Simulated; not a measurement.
**NbB2: one input, then a changed one**

The cell comes from COD entry 1510778, which wasn't checked; take it as a given geometry.

First run: DFT, PBE, all-electron LAPW, scalar-relativistic.

Command: `dft run input.yaml --threads 1 --pin off --max-ram 4096MiB --backend cpu --events-out ev --progress --plain --runs-dir out` The run took 32 s on 1 thread of Intel(R) Xeon(R) Platinum 8488C (Sapphire Rapids), with other jobs on the host, peak memory 0.55 GiB.

```yaml
crystal:
  lattice:
    - [3.1100004305, 0.0, 0.0]
    - [-1.5550002153, 2.6933393786, 0.0]
    - [0.0, 0.0, 3.27]
  atoms:
    - { symbol: Nb, position: [0.0, 0.0, 0.0] }
    - { symbol: B, position: [0.3333333333, 0.6666666667, 0.5] }
    - { symbol: B, position: [0.6666666667, 0.3333333333, 0.5] }
kpoints:
  mp_grid: { grid: [15, 15, 13] }
  band_path:
    path:
      - [0.0, 0.0, 0.0]
      - [0.5, 0.0, 0.0]
      - [0.3333333333, 0.3333333333, 0.0]
      - [0.0, 0.0, 0.0]
      - [0.0, 0.0, 0.5]
      - [0.5, 0.0, 0.5]
      - [0.3333333333, 0.3333333333, 0.5]
      - [0.0, 0.0, 0.5]
      - [0.5, 0.0, 0.5]
    npoints: 14
scf:
  occupations: { method: fermi_dirac, width: 0.08 }
hamiltonian:
  xc: pbe
  pseudopotentials: { kind: all_electron, lapw: { basis_error: 0.001 } }
output:
  forces: true
  stress: true
  eigenvalues: true
  fatbands: true
  populations: true
  dos: { projected: true, de: 0.2, e_range: [-14, 8] }
```

Result: converged; pressure 4.70 GPa; 8 SCF iterations.

Spin polarisation is left out, and whether a magnetic state lies lower isn't shown here.

The input is then changed:

```diff
@@ -9,5 +9,5 @@
     - { symbol: B, position: [0.6666666667, 0.3333333333, 0.5] }
 kpoints:
-  mp_grid: { grid: [15, 15, 13] }
+  mp_grid: { grid: [19, 19, 16] }
   band_path:
     path:
@@ -27,10 +27,10 @@
   xc: pbe
   pseudopotentials: { kind: all_electron, lapw: { basis_error: 0.001 } }
+  hubbard: { sites: [{ species: Nb, l: d, u_eff: 4.0 }], double_counting: fll }
+  dispersion: d3bj
 output:
   forces: true
   stress: true
   eigenvalues: true
-  fatbands: true
   populations: true
-  dos: { projected: true, de: 0.2, e_range: [-14, 8] }
```

Problem. Predict the outcome of the changed run.

Solution. It converged; pressure -2.22 GPa; 9 SCF iterations.
